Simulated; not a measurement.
## Lattice vibrations of TaP at Γ

Level of theory: DFT LDA, scalar-relativistic, plane waves, PAW. Cutoff 420 eV, 15×15×12 k-points (Γ-centred), Fermi-Dirac smearing of 0.15 eV. No spin polarisation. Phonons by linear response, acoustic sum rule imposed.

Relaxed structure:
```
CELL_PARAMETERS angstrom
3.26552 0.00000 0.00000
-1.63276 2.82803 0.00000
0.00000 0.00000 3.29375
ATOMIC_POSITIONS crystal
Ta 0.66667 0.33333 0.00000
P 0.00000 0.00000 0.50000
```

In a metal, frequencies and elastic constants depend on the k mesh and the smearing, soft modes and shear constants most. Spin–orbit coupling is left out, which can shift energies with elements as heavy as these.

Optical modes at Γ; i marks an imaginary frequency:
```csv
frequency (THz),degeneracy
10.54,1
11.14,2
```

All 3 optical modes at Γ are real: no displacement of atoms at fixed cell lowers the energy to second order. Strains and modes at other wave vectors aren't tested by this run.

Whether TaP exists in this form wasn't checked.

The LDA phonon run behind this took 40 s of wall time on one thread (processor not recorded). The program was a development build.
